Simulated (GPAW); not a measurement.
Runs of GPAW 26.7.0 on AlP. The structure is cubic, space group F-43m (No. 216). The conventional cell has a = 5.451 Å, b = 5.451 Å, c = 5.451 Å, α = 90.00°, β = 90.00°, γ = 90.00°. Around P (site symmetry -43m) lie 4 Al at 2.36 Å. Al (site symmetry -43m) has 4 P at 2.36 Å as nearest neighbours. 

```tsv
level	potentials or basis	gap on the mesh (eV)	pressure (GPa)
revPBE	the program's PAW data sets (release 1.2.1) made for this functional, pw	1.62	(c)
vdW-DF-cx	GPAW PAW data sets (gpaw-data 1.2.1), pw	(a)	-
LDA	the program's PAW data sets (release 1.2.1) made for this functional, pw	1.44	-0.7
AM05	PAW data sets generated in the run's folder for this functional, pw	1.49	1.4
PW91	PAW data sets generated in the run's folder for this functional, pw	1.58	(b)
```

Alike in all rows: task single point; no spin polarisation; cell as given; k mesh 8 × 8 × 8; cutoff (eV) 600; smearing fermi-dirac 0.05 eV.

Question: Estimate the missing entries.

Answer: (a) 1.51; (b) 2.7; (c) 4.2.

Caveats: the PAW data sets were made with another functional, which shifts forces and pressure a little (some runs).

A k mesh can miss the band edges.

Runs at the PBE level aren't shown here.

Wall-clock times with 2 atoms in the input: LDA single point, 12 s; revPBE single point, 12 s; vdW-DF-cx single point, 13 s; AM05 single point, 14 s; PW91 single point, 14 s. They ran on one thread of Arm Neoverse V1. Each time covers all that its run computed. The hosts were shared with other jobs, which can slow a run.
